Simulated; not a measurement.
# CaGe2: a trial structure relaxed, part 2 of 2

Where does CaGe2 go from the start given, structure listed in a database for this formula (R-3m, No. 166)?

DFT PBE, scalar-relativistic, plane waves, PAW.

### 4 A run with other settings

input.yaml

```yaml
crystal:
  lattice:
    - [2.0063103124, 1.158343799, 5.2618390612]
    - [-2.0063103124, 1.158343799, 5.2618390612]
    - [0.0, -2.3166875979, 5.2618390612]
  atoms:
    - { symbol: Ca, position: [0.0, 0.0, 0.0] }
    - { symbol: Ge, position: [0.7978240743, 0.7978240743, 0.7978240743] }
    - { symbol: Ge, position: [0.2021759257, 0.2021759257, 0.2021759257] }
basis:
  ecutwfc: 420
kpoints:
  mp_grid: { grid: [12, 12, 12] }
hamiltonian:
  xc: pbe
  hubbard: { sites: [{ species: Ca, l: p, u_eff: -5.0 }] }
scf:
  occupations: { method: gaussian, width: 0.1 }
  max_iter: 80
output:
  forces: true
  eigenvalues: true
  stress: true
```

Started as:

```bash
> dft run input.yaml --threads 1 --pin off --max-ram 2560MiB --backend cpu --events-out ev --progress --plain --runs-dir out
```

What it wrote, shortened:

```text
Warning: RAYON_NUM_THREADS=1 ignored (pool sized by the plan → 1); use --threads N
[...]
Ca: projections on atomic orbitals take those of the free atom [Ne] 3s2 3p6 4s2, of charge +0.00 (hamiltonian.pseudopotentials.projection_atoms); the dataset's partial waves leave at most 2.9e-7 of an orbital's norm unspanned inside its sphere
Ca: the file doesn't list 4p, so it is added from the neutral free atom; the dataset's partial waves leave at most 9.7e-4 of an orbital's norm unspanned inside its sphere
Ge: projections on atomic orbitals take those of the free atom [Ar] 3d10 4s2 4p2, of charge +0.00 (hamiltonian.pseudopotentials.projection_atoms); the dataset's partial waves leave at most 1.2e-6 of an orbital's norm unspanned inside its sphere
[...]
Pseudopotentials: kind: paw
Pseudopotential: Ca, paw, valence charge 10, recommended cutoff 420 eV (normal), Ca.paw
[...]
k-points: 189 of 1728
[...]
SCF iter   1: F=—  HF=-10413.108375 eV  |F-HF|=—  |Δ(HF+E_count)|=         —  Δρ=5.56e-2  dr2=6.94e0  ethr=3.10e-3  ⟨swp⟩=7.0  Hψ=21737  notcnv=0
[...]
SCF iter  10: F=-10410.614069 eV  HF=-10410.614069 eV  |F-HF|=9.87e-9  |Δ(HF+E_count)|=   2.63e-8  Δρ=4.86e-6  dr2=4.59e-8  ethr=2.63e-10  ⟨swp⟩=6.0  Hψ=18945  notcnv=0
[...]
SCF converged after 10 iterations
Free energy (F): -10410.614069 eV
[...]
E sigma→0 (E₀):  -10410.612005 eV
Entropy (-TS):   -0.004128 eV (-1.376 meV/atom)
Fermi energy:    8.291232 eV
[...]
--- Forces (eV/Å), atoms counted from 1 ---
  atom   1  Ca    -0.00000000     0.00000000     0.00000000
  atom   2  Ge    -0.00000000    -0.00000000    -0.09826527
  atom   3  Ge     0.00000000     0.00000000     0.09826527
[...]
--- Stress (GPa, compression-positive) ---
       -0.153446       0.000000      -0.000000
        0.000000      -0.153446       0.000000
       -0.000000       0.000000       0.592181
  P = ⅓ Tr σ = 0.0951 GPa (0.951 kbar)
--- Band table (eV; the first three rows and the last of 189) ---
[... band rows left out ...]
[...]
Occupation matrices written to <dir>
```

Wall time 23 s (1 thread of Arm Neoverse V2, shared host); peak memory 0.71 GiB.

### 5 Checking the result

The program finished normally. That alone doesn't make the input a sound one.

In the input, hamiltonian.hubbard.sites is [{species: Ca, l: p, u_eff: -5.0}]. 

To undo it: delete hamiltonian.hubbard.sites.

```tsv
run	ending	energy change	pressure (GPa)	gap (eV)	force (eV/Å)	cycles	time
step 3	converged	0	0.0	0.00	0.00	-	78 s
altered	converged	-770.7 meV/atom (U changed: no physical gain or loss)	0.1	0.00	0.10	10	23 s
```

Changing the Hubbard U moves the energy by -770.7 meV/atom, and the largest force goes from 0.00 to 0.10 eV/Å. The U term adds an energy of its own, so the shift says nothing about which run is better.

### 6 Results

What follows sums up all 2 parts. Changes of volume or cell count from the first structure of part 1.

Formation energies count from the elements, computed with the same settings in runs not shown here.

```
                          quantity                                                                        value
               cell (conventional)  a = 4.013 Å, b = 4.013 Å, c = 15.786 Å, α = 90.00°, β = 90.00°, γ = 120.00°
                       space group                                                               R-3m (No. 166)
                            volume                                                                24.46 Å³/atom
                   gap on the mesh                                                                 none (metal)
formation energy from the elements                                                               -0.493 eV/atom
```

The space group stayed R-3m, and from the first guess the volume went from 23.94 to 24.46 Å³/atom. With -0.49 eV/atom it lies under the elements, which doesn't yet make it stable against other compounds of them.
